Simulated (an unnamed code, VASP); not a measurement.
**Two plane-wave programs on ZrO2**

```xyz
12
Lattice="7.6661 0.0000 0.0000 0.0000 3.4478 0.0000 0.0000 0.0000 5.4258" Properties=species:S:1:pos:R:3 pbc="T T T"
Zr    6.3662    0.8619    0.7811
Zr    2.5331    0.8619    1.9318
Zr    5.1330    2.5858    3.4940
Zr    1.2999    2.5858    4.6448
O     0.8431    0.8619    0.5884
O     2.7340    2.5858    0.7105
O     6.5671    2.5858    2.0024
O     4.6762    0.8619    2.1245
O     2.9899    2.5858    3.3013
O     1.0990    0.8619    3.4234
O     4.9321    0.8619    4.7153
O     6.8230    2.5858    4.8374
```

Alike in both runs: task electric field gradients; functional r2SCAN; k mesh 3 × 6 × 4; occupations fermi-dirac, width 0.02 eV; no spin polarisation.

|  | VASP | unnamed code |
| --- | --- | --- |
| version | VASP 6.6.1 | unnamed code |
| potentials or method | VASP PAW PBE potentials, release 64 (Zr_sv, O) | plane-wave PAW, scalar-relativistic |
| plane-wave cutoff (eV) | 520 | 500 |
| valence electrons in the cell | 96 | 96 |

VASP gave:

```
gap on the k mesh at the Fermi level (eV)                      : 4.70
pressure (GPa)                                                 : 0.3
largest component of the traceless stress (GPa)                : 0.12
rms of the force components (eV/Å)                             : 0.007
Vzz of the field gradient on the site that differs most (V/Å²) : -13.7
```

Q: Which values does the unnamed code return?

A: gap on the k mesh at the Fermi level (eV): 4.71; pressure (GPa): -0.1; largest component of the traceless stress (GPa): 0.17; rms of the force components (eV/Å): 0.010; Vzz of the field gradient on the site that differs most (V/Å²): -15.1.

Atom by atom the forces differ by 0.009 eV/Å (rms over components). The unnamed code warned: «gradients_without_spin_orbit».

Caveats: the PAW data sets were made with another functional, which shifts forces and pressure a little (VASP); an odd mesh through Γ misses points on the zone boundary, where band edges often lie. r2SCAN opens gaps a little over a GGA but as a rule still falls short of measured ones.

Cost of the runs:

|  | VASP | unnamed code |
| --- | --- | --- |
| wall time | not given | 32 s |
| run on | 1 core | 1 thread |
| processor | Intel Xeon Platinum 8259CL (Skylake/Cascade Lake) | Intel Xeon Platinum 8488C (Sapphire Rapids) |
| launch command | `mpirun -np 1 vasp_std > vasp.out` | `dft run input.yaml --threads 1 --pin off --max-ram 2560MiB --backend cpu --events-out ev --progress --plain --runs-dir out` |

Each time is that of a single run on a host shared with other jobs, which can slow it. A time includes anything else that the run computed. The unnamed code was a development build. These times show the scale of the cost.
